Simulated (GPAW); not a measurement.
# NbB2 (P6/mmm) in GPAW: settings compared

The runs below take NbB2 through relaxation of cell and atoms, with BLYP+D3(BJ), BLYP+D4.

All numbers are computed with GPAW 26.7.0; they aren't measurements. Logs are shortened: lines on timing, memory, paths and dates and some standing lists are left out, and cuts for length are marked. The log counts tension as positive stress, the text compression.

## 1. The crystal as given

It takes space group P6/mmm (No. 191, hexagonal). The conventional cell has a = 3.086 Å, b = 3.086 Å, c = 3.306 Å, α = 90.00°, β = 90.00°, γ = 120.00°. Nb (site symmetry 6/mmm) has 12 B at 2.43 Å as nearest neighbours. Around B (site symmetry -6m2) lie 3 B at 1.78 Å.

## 2. Relaxation of cell and atoms, BLYP+D3(BJ)

Input file run.py:

```python
from ase.calculators.mixing import SumCalculator
from ase.filters import FrechetCellFilter
from ase.io import read, write
from ase.optimize import LBFGS
from dftd3.ase import DFTD3
from gpaw import GPAW, PW, setup_paths

setup_paths.insert(0, '.')

atoms = read('NbB2.xyz')

calc = GPAW(mode=PW(800),
            xc='BLYP',
            kpts={'size': (10, 10, 8), 'gamma': True},
            occupations={'name': 'fermi-dirac', 'width': 0.05},
            nbands=21,
            convergence={'density': 1e-05, 'forces': 0.0001},
            eigensolver='davidson',
            maxiter=150,
            txt='gpaw.txt')
atoms.calc = SumCalculator([calc, DFTD3(method='blyp', damping='d3bj')])
opt = LBFGS(FrechetCellFilter(atoms), trajectory='relax.traj', logfile='-')
done = opt.run(fmax=0.02, steps=40)
calc.write('gs.gpw')
write('result.traj', atoms)
print('Converged:', done)
print('Cell:', atoms.cell.cellpar().round(4))
print('Volume:', round(atoms.get_volume(), 4))
print(atoms.get_scaled_positions().round(5))
```

Input file NbB2.xyz:

```xyz
3
Lattice="3.0860000000 0.0000000000 0.0000000000 -1.5430000000 2.6725543961 0.0000000000 0.0000000000 0.0000000000 3.3060000000" Properties=species:S:1:pos:R:3 pbc="T T T"
Nb     0.0000000000      0.0000000000      0.0000000000
B      1.5430000002      0.8908514653      1.6530000000
B     -0.0000000002      1.7817029308      1.6530000000
```

Potentials or basis: PAW data sets generated in the run's folder for this functional, pw.

Started as:

```console
gpaw-setup -f BLYP B Nb
OMP_NUM_THREADS=1 python run.py
```

gpaw.txt:

```text
__  _  _
 | _ |_)|_||  |
 |__||  | ||/\| - 26.7.0

Input parameters:
  mode=PW(ecut=800.0),
  convergence={'density': 1e-05, 'forces': 0.0001},
  eigensolver=Davidson(niter=2),
  kpts=MonkhorstPack(size=(10, 10, 8), gamma=True),
  maxiter=150,
  nbands=21,
  occupations=Occupations(name='fermi-dirac', width=0.05),
  xc=XC(name='BLYP')

Diagonalizing LCAO Hamiltonian
Converting LCAO to pw mode

         B  B

       Nb

Atoms  # Å, Bohr magnetons
|   | symbol |         x |        y |        z |    initial magnetic moments |
|---|--------|-----------|----------|----------|-----------------------------|
| 0 |     Nb |  0.000000 | 0.000000 | 0.000000 | ( 0.0000,  0.0000,  0.0000) |
| 1 |      B |  1.543000 | 0.890851 | 1.653000 | ( 0.0000,  0.0000,  0.0000) |
| 2 |      B | -0.000000 | 1.781703 | 1.653000 | ( 0.0000,  0.0000,  0.0000) |

Unit cell  # Å
| periodic |         x |        y |        z |  lengths |     angles |
|----------|-----------|----------|----------|----------|------------|
|      yes |  3.086000 | 0.000000 | 0.000000 | 3.086000 |  90.000000 |
|      yes | -1.543000 | 2.672554 | 0.000000 | 3.086000 |  90.000000 |
|      yes |  0.000000 | 0.000000 | 3.306000 | 3.306000 | 120.000000 |

Number of symmetries: 24
Symmetry operations  # r_c * U_cc + t_c -> r_c
|    | kind |            matrix            |
|----|------|------------------------------|
|  0 |  σ   |  1, 1, 0,  0,-1, 0,  0, 0, 1 |
|  1 |  C2  |  1, 1, 0,  0,-1, 0,  0, 0,-1 |
|  2 |  C6  |  1, 1, 0, -1, 0, 0,  0, 0, 1 |
|  3 |  S6  |  1, 1, 0, -1, 0, 0,  0, 0,-1 |
|  4 |  E   |  1, 0, 0,  0, 1, 0,  0, 0, 1 |
|  5 |  σ   |  1, 0, 0,  0, 1, 0,  0, 0,-1 |
|  6 |  σ   |  1, 0, 0, -1,-1, 0,  0, 0, 1 |
|  7 |  C2  |  1, 0, 0, -1,-1, 0,  0, 0,-1 |
|  8 |  σ   |  0, 1, 0,  1, 0, 0,  0, 0, 1 |
|  9 |  C2  |  0, 1, 0,  1, 0, 0,  0, 0,-1 |
| 10 |  C3  |  0, 1, 0, -1,-1, 0,  0, 0, 1 |
| 11 |  S3  |  0, 1, 0, -1,-1, 0,  0, 0,-1 |
| 12 |  C6  |  0,-1, 0,  1, 1, 0,  0, 0, 1 |
| 13 |  S6  |  0,-1, 0,  1, 1, 0,  0, 0,-1 |
| 14 |  σ   |  0,-1, 0, -1, 0, 0,  0, 0, 1 |
| 15 |  C2  |  0,-1, 0, -1, 0, 0,  0, 0,-1 |
| 16 |  σ   | -1, 0, 0,  1, 1, 0,  0, 0, 1 |
| 17 |  C2  | -1, 0, 0,  1, 1, 0,  0, 0,-1 |
| 18 |  C2  | -1, 0, 0,  0,-1, 0,  0, 0, 1 |
| 19 |  i   | -1, 0, 0,  0,-1, 0,  0, 0,-1 |
| 20 |  C3  | -1,-1, 0,  1, 0, 0,  0, 0, 1 |
| 21 |  S3  | -1,-1, 0,  1, 0, 0,  0, 0,-1 |
[... 125 lines left out ...]
xc functional:
  name: BLYP with 2 nearest neighbor stencil

convergence criteria:
- Maximum integral of absolute [dens]ity change: 1e-05 electrons / valence electron
- Maximum change in the atomic [forces] across last 2 cycles: 0.0001 eV/Ang OR
Maximum error relative to the maximum force is below inf
- Maximum [total energy] change in last 3 cyles: 0.0005 eV / valence electron
- Maximum integral of absolute [eigenst]ate change: 4e-08 eV^2 / valence electron
maximum number of iterations: 150

SCF iterations
|iter     | |      energy | eigst |  dens |force |
|---------|-|-------------|-------|-------|------|
|iter:   1| |  -26.186153 | +0.20 |       |      |
|iter:   2| |  -25.164133 | -1.67 | -0.78 |      |
|iter:   3| |  -22.635859 | -1.00 | -0.84 |      |
|iter:   4| |  -22.609474 | -3.07 | -1.67 |      |
|iter:   5| |  -22.612923 | -3.33 | -1.95 |      |
|iter:   6| |  -22.612983c| -4.65 | -2.74 |      |
|iter:   7| |  -22.613009c| -5.37 | -3.19 |      |
|iter:   8| |  -22.613011c| -7.01 | -4.16 |      |
|iter:   9| |  -22.613011c| -7.91c| -4.51 |      |
|iter:  10| |  -22.613011c| -9.40c| -5.49c|      |
|iter:  11| |  -22.613011c|-10.38c| -5.94c|-16.21c|

Converged in 11 steps
Energy contributions relative to reference atoms: (reference = -105261.578949)

Energy contributions:
  Kinetic:          21.782922
  Coulomb:         -22.702128
  Zero:             -0.092956
  External:          0.000000
  Xc:              -21.595948
  Entropy:          -0.009802
  Spinorbit:         0.000000
  ----------------------------
  Free energy:     -22.617912
  Extrapolated:    -22.613011
[... 27 lines left out ...]
No gap
No difference between direct/indirect transitions

Stress tensor  # eV/Ang^3
|         x |         y |         z |
|-----------|-----------|-----------|
| -0.073979 | -0.000000 |  0.000000 |
| -0.000000 | -0.073979 |  0.000000 |
|  0.000000 |  0.000000 | -0.099877 |

Forces  # eV/Ang
|       x |        y |       z |
|---------|----------|---------|
| 0.00000 |  0.00000 | 0.00000 |  # Nb   0
| 0.00000 | -0.00000 | 0.00000 |  # B    1
| 0.00000 |  0.00000 | 0.00000 |  # B    2

Interpolating wave functions to new cell

         B  B

       Nb

Atoms  # Å, Bohr magnetons
|   | symbol |         x |        y |        z |    initial magnetic moments |
|---|--------|-----------|----------|----------|-----------------------------|
| 0 |     Nb |  0.000000 | 0.000000 | 0.000000 | ( 0.0000,  0.0000,  0.0000) |
| 1 |      B |  1.540132 | 0.889196 | 1.652059 | ( 0.0000,  0.0000,  0.0000) |
| 2 |      B | -0.000000 | 1.778391 | 1.652059 | ( 0.0000,  0.0000,  0.0000) |

Unit cell  # Å
| periodic |         x |        y |         z |  lengths |     angles |
|----------|-----------|----------|-----------|----------|------------|
|      yes |  3.080264 | 0.000000 |  0.000000 | 3.080264 |  90.000000 |
|      yes | -1.540132 | 2.667587 | -0.000000 | 3.080264 |  90.000000 |
|      yes |  0.000000 | 0.000000 |  3.304118 | 3.304118 | 120.000000 |
[... 479 lines left out ...]
Forces  # eV/Ang
|        x |        y |       z |
|----------|----------|---------|
| -0.00000 |  0.00000 | 0.00000 |  # Nb   0
| -0.00000 | -0.00000 | 0.00000 |  # B    1
|  0.00000 |  0.00000 | 0.00000 |  # B    2

Interpolating wave functions to new cell

         B  B

       Nb

Atoms  # Å, Bohr magnetons
|   | symbol |         x |         y |        z |    initial magnetic moments |
|---|--------|-----------|-----------|----------|-----------------------------|
| 0 |     Nb | -0.000000 | -0.000000 | 0.000000 | ( 0.0000,  0.0000,  0.0000) |
| 1 |      B |  1.529060 |  0.882803 | 1.650543 | ( 0.0000,  0.0000,  0.0000) |
| 2 |      B | -0.000000 |  1.765606 | 1.650543 | ( 0.0000,  0.0000,  0.0000) |

Unit cell  # Å
| periodic |         x |        y |         z |  lengths |     angles |
|----------|-----------|----------|-----------|----------|------------|
|      yes |  3.058119 | 0.000000 | -0.000000 | 3.058119 |  90.000000 |
|      yes | -1.529060 | 2.648409 |  0.000000 | 3.058119 |  90.000000 |
|      yes | -0.000000 | 0.000000 |  3.301086 | 3.301086 | 120.000000 |

Number of symmetries: 24
Symmetry operations  # r_c * U_cc + t_c -> r_c
|    | kind |            matrix            |
|----|------|------------------------------|
|  0 |  σ   |  1, 1, 0,  0,-1, 0,  0, 0, 1 |
|  1 |  C2  |  1, 1, 0,  0,-1, 0,  0, 0,-1 |
|  2 |  C6  |  1, 1, 0, -1, 0, 0,  0, 0, 1 |
|  3 |  S6  |  1, 1, 0, -1, 0, 0,  0, 0,-1 |
|  4 |  E   |  1, 0, 0,  0, 1, 0,  0, 0, 1 |
|  5 |  σ   |  1, 0, 0,  0, 1, 0,  0, 0,-1 |
|  6 |  σ   |  1, 0, 0, -1,-1, 0,  0, 0, 1 |
|  7 |  C2  |  1, 0, 0, -1,-1, 0,  0, 0,-1 |
|  8 |  σ   |  0, 1, 0,  1, 0, 0,  0, 0, 1 |
|  9 |  C2  |  0, 1, 0,  1, 0, 0,  0, 0,-1 |
| 10 |  C3  |  0, 1, 0, -1,-1, 0,  0, 0, 1 |
| 11 |  S3  |  0, 1, 0, -1,-1, 0,  0, 0,-1 |
| 12 |  C6  |  0,-1, 0,  1, 1, 0,  0, 0, 1 |
| 13 |  S6  |  0,-1, 0,  1, 1, 0,  0, 0,-1 |
| 14 |  σ   |  0,-1, 0, -1, 0, 0,  0, 0, 1 |
[... 135 lines left out ...]
convergence criteria:
- Maximum integral of absolute [dens]ity change: 1e-05 electrons / valence electron
- Maximum change in the atomic [forces] across last 2 cycles: 0.0001 eV/Ang OR
Maximum error relative to the maximum force is below inf
- Maximum [total energy] change in last 3 cyles: 0.0005 eV / valence electron
- Maximum integral of absolute [eigenst]ate change: 4e-08 eV^2 / valence electron
maximum number of iterations: 150

SCF iterations
|iter     | |      energy | eigst |  dens |force |
|---------|-|-------------|-------|-------|------|
|iter:   1| |  -22.560104 |       |       |      |
|iter:   2| |  -22.560104 | -5.72 | -3.54 |      |
|iter:   3| |  -22.560102c| -6.34 | -3.55 |      |
|iter:   4| |  -22.560098c| -7.11 | -3.95 |      |
|iter:   5| |  -22.560099c| -8.03c| -4.18 |      |
|iter:   6| |  -22.560099c| -8.88c| -4.69 |      |
|iter:   7| |  -22.560099c|-10.15c| -5.70c|      |
|iter:   8| |  -22.560099c|-11.49c| -6.21c|-16.48c|

Converged in 8 steps
Energy contributions relative to reference atoms: (reference = -105261.578949)

Energy contributions:
  Kinetic:          25.540208
  Coulomb:         -25.647422
  Zero:             -0.102154
  External:          0.000000
  Xc:              -22.345896
  Entropy:          -0.009670
  Spinorbit:         0.000000
  ----------------------------
  Free energy:     -22.564935
  Extrapolated:    -22.560099

dipole moment: (-5.573041, -9.652790, -12.031634)  # |e|*Ang
[... 35 lines left out ...]
Forces  # eV/Ang
|        x |        y |       z |
|----------|----------|---------|
|  0.00000 |  0.00000 | 0.00000 |  # Nb   0
|  0.00000 |  0.00000 | 0.00000 |  # B    1
| -0.00000 | -0.00000 | 0.00000 |  # B    2

Interpolating wave functions to new cell

         B  B

       Nb

Atoms  # Å, Bohr magnetons
|   | symbol |         x |         y |        z |    initial magnetic moments |
|---|--------|-----------|-----------|----------|-----------------------------|
| 0 |     Nb |  0.000000 | -0.000000 | 0.000000 | ( 0.0000,  0.0000,  0.0000) |
| 1 |      B |  1.525011 |  0.880466 | 1.663643 | ( 0.0000,  0.0000,  0.0000) |
| 2 |      B | -0.000000 |  1.760931 | 1.663643 | ( 0.0000,  0.0000,  0.0000) |

Unit cell  # Å
| periodic |         x |        y |         z |  lengths |     angles |
|----------|-----------|----------|-----------|----------|------------|
|      yes |  3.050022 | 0.000000 | -0.000000 | 3.050022 |  90.000000 |
|      yes | -1.525011 | 2.641397 |  0.000000 | 3.050022 |  90.000000 |
|      yes | -0.000000 | 0.000000 |  3.327286 | 3.327286 | 120.000000 |

Number of symmetries: 24
Symmetry operations  # r_c * U_cc + t_c -> r_c
|    | kind |            matrix            |
|----|------|------------------------------|
|  0 |  σ   |  1, 1, 0,  0,-1, 0,  0, 0, 1 |
|  1 |  C2  |  1, 1, 0,  0,-1, 0,  0, 0,-1 |
|  2 |  C6  |  1, 1, 0, -1, 0, 0,  0, 0, 1 |
|  3 |  S6  |  1, 1, 0, -1, 0, 0,  0, 0,-1 |
|  4 |  E   |  1, 0, 0,  0, 1, 0,  0, 0, 1 |
|  5 |  σ   |  1, 0, 0,  0, 1, 0,  0, 0,-1 |
|  6 |  σ   |  1, 0, 0, -1,-1, 0,  0, 0, 1 |
|  7 |  C2  |  1, 0, 0, -1,-1, 0,  0, 0,-1 |
|  8 |  σ   |  0, 1, 0,  1, 0, 0,  0, 0, 1 |
|  9 |  C2  |  0, 1, 0,  1, 0, 0,  0, 0,-1 |
| 10 |  C3  |  0, 1, 0, -1,-1, 0,  0, 0, 1 |
| 11 |  S3  |  0, 1, 0, -1,-1, 0,  0, 0,-1 |
| 12 |  C6  |  0,-1, 0,  1, 1, 0,  0, 0, 1 |
| 13 |  S6  |  0,-1, 0,  1, 1, 0,  0, 0,-1 |
| 14 |  σ   |  0,-1, 0, -1, 0, 0,  0, 0, 1 |
[... 200 lines left out ...]
Stress tensor  # eV/Ang^3
|         x |         y |         z |
|-----------|-----------|-----------|
| -0.121519 |  0.000000 |  0.000000 |
|  0.000000 | -0.121519 |  0.000000 |
|  0.000000 |  0.000000 | -0.116695 |

Forces  # eV/Ang
|        x |        y |       z |
|----------|----------|---------|
|  0.00000 | -0.00000 | 0.00000 |  # Nb   0
|  0.00000 | -0.00000 | 0.00000 |  # B    1
| -0.00000 |  0.00000 | 0.00000 |  # B    2

# Writing to gs.gpw (mode='')
```

It took 2.3 min on 1 thread of Arm Neoverse V1, shared host; peak memory 0.33 GiB.

Results:

```
Free energy                            : -25.7128 eV
Relaxed volume                         : 8.94 Å³/atom
Relaxed cell                           : a = 3.050 Å, b = 3.050 Å, c = 3.327 Å, α = 90.00°, β = 90.00°, γ = 120.00°
Space group after relaxing (to 0.05 Å) : P6/mmm (No. 191)
Energy gained by relaxing              : 4.0 meV/atom
Ionic steps                            : 5
Pressure after relaxing                : 0.0 GPa
Band gap on the k mesh                 : none (metal or under the smearing width)
Dispersion energy per atom             : -1.046 eV
```

The path:
```csv
step,energy change (eV),largest force (eV/Å),pressure (GPa),volume (Å³)
1,0.0000,0.0000,-5.29,27.27
2,-0.0039,0.0000,-4.06,27.15
3,-0.0100,0.0000,0.60,26.73
4,-0.0103,0.0000,0.57,26.74
5,-0.0121,0.0000,0.01,26.81
```

Final structure:
```
Nb B
1.0
     3.05002    0.00000    0.00000
    -1.52501    2.64140    0.00000
     0.00000    0.00000    3.32729
Nb B
1 2
Cartesian
  0.0000 0.0000 0.0000
  1.5250 0.8805 1.6636
  0.0000 1.7609 1.6636
```

Levels at points of the mesh, in eV from the Fermi level:
```tsv
k point	band 6	band 7	band 8	band 9	band 10	band 11	band 12	band 13
(0.00, 0.00, 0.00)	-4.23	-4.23	-4.21	-3.29	1.35	1.35	3.00	3.00
(0.00, 0.00, 0.50)	-8.49	-1.96	-1.96	-1.51	-1.51	-1.11	-1.11	0.37
(0.50, 0.50, 0.00)	-9.78	-5.38	-4.36	-4.24	0.38	1.73	2.79	3.33
(0.50, 0.50, 0.50)	-8.22	-6.22	-5.75	-3.19	2.04	3.12	3.99	5.02
```

Caveat: the real-space grid changes only in steps as the cell moves; pairwise dispersion overbinds metals, which lowers pressure and volume.

(Continued in part 2 of 2.)
